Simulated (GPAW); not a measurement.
Al:

```
Al
1.0
     2.82708    0.00000    0.00000
    -1.41354    2.44832    0.00000
     0.00000    0.00000    9.18599
Al
4
Direct
  0.66667 0.33333 0.75000
  0.00000 0.00000 0.50000
  0.33333 0.66667 0.25000
  0.00000 0.00000 0.00000
```

This isn't the form of Al at room conditions, which is fcc.

* Program: GPAW 26.7.0
* Task: relaxation of cell and atoms
* Functional: PBEsol
* Potentials or basis: PAW data sets generated in the run's folder for this functional
* Cutoff: 600 eV
* Basis: pw
* k mesh: 9 × 9 × 3
* Occupations: fermi-dirac, width 0.05 eV
* Spin: no spin polarisation

At the start: pressure 1.8 GPa; volume 15.90 Å³/atom.

Task: Where does the relaxation end?

Result: Over 6 steps the energy falls by 5.0 meV/atom and the volume is 16.25 Å³/atom (+2.2 %); space group P6_3/mmc (No. 194, to 0.05 Å).

The path:
```
step  energy change (eV)  largest force (eV/Å)  pressure (GPa)  volume (Å³)
   1              0.0000                0.0000            1.78        63.58
   2             -0.0025                0.0000            1.61        63.70
   3             -0.0193                0.0000           -0.49        65.39
   4             -0.0194                0.0000           -0.26        65.20
   5             -0.0195                0.0000           -0.22        65.16
   6             -0.0199                0.0000            0.02        64.98
```

Final structure:
```
Al
1.0
     2.82826    0.00000    0.00000
    -1.41413    2.44935    0.00000
     0.00000    0.00000    9.38056
Al
4
Direct
  0.66667 0.33333 0.75000
  0.00000 0.00000 0.50000
  0.33333 0.66667 0.25000
  0.00000 0.00000 0.00000
```

Caveat: the real-space grid changes only in steps as the cell moves.

Time and hardware: the PBEsol cell relaxation behind this (4 atoms in its input) took 79 s on one thread of Arm Neoverse V2. The host was shared with other jobs, which can slow a run.
